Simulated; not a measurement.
## K3LuSi2O7 — quadrupolar parameters

The cell is a computed structure from the Materials Project (it need not be an observed phase).

Space group P6_3/mmc (No. 194); a = 5.7652, c = 14.0642 Å, γ = 120.00°.

```
site  Wyckoff  site symmetry       x       y       z
  K1       4f            3m.  0.3333  0.6667  0.4084
  K5       2b           -6m2  0.0000  0.0000  0.2500
  Lu       2a           -3m.  0.0000  0.0000  0.5000
  Si       4f            3m.  0.3333  0.6667  0.8687
 O13      12k            .m.  0.3549  0.1775  0.0948
 O23       2d           -6m2  0.3333  0.6667  0.7500
```

One atom of each set is listed.

All values are calculated (DFT, r2SCAN, plane waves and PAW, scalar-relativistic, 500 eV cutoff, Γ-centred 5×5×2 k-points, Fermi–Dirac smearing 0.02 eV), not measured.

Conventions: |V_zz| ≥ |V_yy| ≥ |V_xx|, η = (V_xx − V_yy)/V_zz, C_Q = eQV_zz/h.

³⁹K: I = 3/2, Q = 60.30 mb; 175Lu: I = 7/2, Q = 3490 mb; O-17: I = 5/2, Q = -25.58 mb. Quadrupole moments are those of Pyykkö's year-2017 table.

(1) Which values are expected at the nuclei?

## Answers

(1) 

```tsv
site	atoms	first shell	V_zz (10²¹ V/m²)	η	C_Q (MHz)
K1	4	9 O at 2.88–3.05 Å	4.06	0.00	5.92
K5	2	9 O at 2.81–3.33 Å	-3.91	0.00	-5.70
Lu	2	6 O at 2.22 Å	-2.65	0.00	-224
Si	4	4 O at 1.64–1.67 Å	2.55	0.00	–
O13	12	1 Si at 1.64 Å, 1 Lu at 2.22 Å, angle 161°; also 4 K at 2.81–3.05 Å	5.02	0.06	-3.11
O23	2	2 Si at 1.67 Å, angle 180°; also 3 K at 3.33 Å	9.32	0.00	-5.77
```

An axis of threefold or higher order runs through K1, K5, Lu, Si and O23, so V_zz lies along it and η is zero. At O13 V_zz points along the shorter of its two bonds, to Si (within 5°).

Si has no stable isotope with a ground-state quadrupole moment in the table, so no C_Q is given.

The largest force is 0.6 eV/Å, so the atoms aren't at the calculated equilibrium and relaxing them would move these values. Without spin–orbit coupling the gradients at and beside Lu can be off by some per cent, at some sites by more.

Timing: the run behind this (26 atoms in its input) took 93 s on one thread of Arm Neoverse V2, with a peak memory of 1.8 GiB. The command was `dft run input.yaml --threads 1 --pin off --max-ram 2560MiB --backend cpu --events-out ev --progress --plain --runs-dir out`. The host was shared, and the program was a development build.
